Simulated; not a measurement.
# NiPt: the effect of functional

Crystal: NiPt.

```
Pt Ni
1.0
     1.35360    0.78150    4.22965
    -1.35360    0.78150    4.22965
     0.00000   -1.56300    4.22965
Pt Ni
1 1
Cartesian
  0.0000 0.0000 6.3445
  0.0000 0.0000 0.0000
```

The cell comes from a database or a generator and needn't be the stable form of this composition.

Alike in all runs:

| Item | Value |
| --- | --- |
| Program | unnamed code |
| Task | band structure |
| Potentials or basis | all-electron LAPW, scalar-relativistic |
| Cutoff | 289 eV (chosen from the basis error) |
| Basis error allowed | 0.001 eV/atom |
| k mesh | 11 × 11 × 11 |
| Occupations | fermi-dirac, width 0.05 eV |
| Spin | collinear spin, ferromagnetic start |
| Starting moments | [0.0, 1.0] μB |

```tsv
functional	pressure (GPa)	moment (μB)
PBEsol	-7.2	1.03
LDA	-13.3	1.00
r2SCAN	?	?
```

What does the run with functional r2SCAN give?

Pressure -0.3 GPa; moment 1.12 μB.

Wall times with 2 atoms in the input: PBEsol band structure, 90 s; LDA band structure, 90 s; r2SCAN band structure, 2.5 min. They ran on 2 threads of AMD EPYC 7R43 (Zen 3). This isn't a like-for-like benchmark. The hosts were shared, and the program was a development build.
